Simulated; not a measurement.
CsBr with a Cs vacancy: gradients before and after relaxing the atoms

Start: a supercell of CsBr (CsCl type, Pm-3m) built from a computed structure from the Materials Project (it need not be an observed phase), with all atoms left at the host's positions.

Space group Fm-3m (No. 225); a = 17.3025 Å.

```
site  Wyckoff  site symmetry       x       y       z
 Cs1      24d           m.mm  0.0000  0.2500  0.2500
 Cs4       8c           -43m  0.2500  0.2500  0.2500
 Cs7      24e           4m.m  0.2500  0.5000  0.5000
Cs11       4b           m-3m  0.5000  0.5000  0.5000
Br16      32f            .3m  0.1250  0.1250  0.1250
Br20      32f            .3m  0.3750  0.3750  0.3750
```

One atom of each set is listed; the run and its k-mesh use a cell of 31 atoms with edges of 12.23, 12.23, 12.23 Å.

The numbers come from a DFT calculation (PBE, plane waves and PAW, scalar-relativistic, 420 eV cutoff, Γ-centred 2×2×2 k-points, Fermi–Dirac smearing 0.01 eV, cell charge -1).

The largest force at the start is 0.31 eV/Å. Relaxing the ions at fixed cell moves them by 0.212 Å at most (atom 7, Cs) and 0.111 Å rms.

```json
{"site": "Cs1", "moved (Å)": "0.000", "first shell before": "8 Br at 3.75 Å", "first shell after": "8 Br at 3.71–3.75 Å", "V_zz before (10²¹ V/m²)": "1.08", "η before": "0.86"}
{"site": "Cs7", "moved (Å)": "0.212", "first shell before": "8 Br at 3.75 Å", "first shell after": "8 Br at 3.67–3.87 Å", "V_zz before (10²¹ V/m²)": "-1.99", "η before": "0.00"}
{"site": "Br16", "moved (Å)": "0.116", "first shell before": "7 Cs at 3.75 Å", "first shell after": "7 Cs at 3.63–3.71 Å", "V_zz before (10²¹ V/m²)": "-2.96", "η before": "0.00"}
{"site": "Br20", "moved (Å)": "0.025", "first shell before": "8 Cs at 3.75 Å", "first shell after": "8 Cs at 3.72–3.87 Å", "V_zz before (10²¹ V/m²)": "0.18", "η before": "0.00"}
```

Q: What are V_zz and η after the relaxation?

A: 

```tsv
site	V_zz after	η after	change of V_zz
Cs1	-0.66	0.40	–
Cs7	-1.54	0.00	+0.45
Br16	-2.26	0.00	+0.70
Br20	-0.86	0.00	-1.04
```

The largest change of V_zz along a kept axis is on Br20, from 0.18 to -0.86. In per cent, |V_zz| changes by -22 on Cs, -24 on Br (all sites that start above 0.5, bar those whose gradient vanishes or changes sign or whose main axis turns by over 40°). V_zz changes sign on Br20 (same axis). On Cs1 the largest principal value lies along another axis in the second run, so the two V_zz can't be compared directly. Sites without a gradient aren't listed.

The defect repeats with the cell of 31 atoms, so it feels its images: sites between two images don't show the values beside a lone defect, and zeros or small values of η there can come from the images' arrangement. A uniform background compensates the cell's charge. Without spin–orbit coupling (the program notes it for Cs) the gradients can shift by some per cent, and by up to a factor of two, as the program warns.
Before: The neighbours have not yet relaxed around the defect (largest force 0.31 eV/Å), so a real crystal will differ.

Time and hardware: of two timed runs behind this (inputs of 31 atoms), the shorter took 62 s of wall time and the longer 2.7 min, on one thread of Arm Neoverse V2. Launch command: `dft run input.yaml --threads 1 --pin off --max-ram 3072MiB --backend cpu --events-out ev --progress --plain --runs-dir out`. The machines were shared with other jobs. The program was a development build.
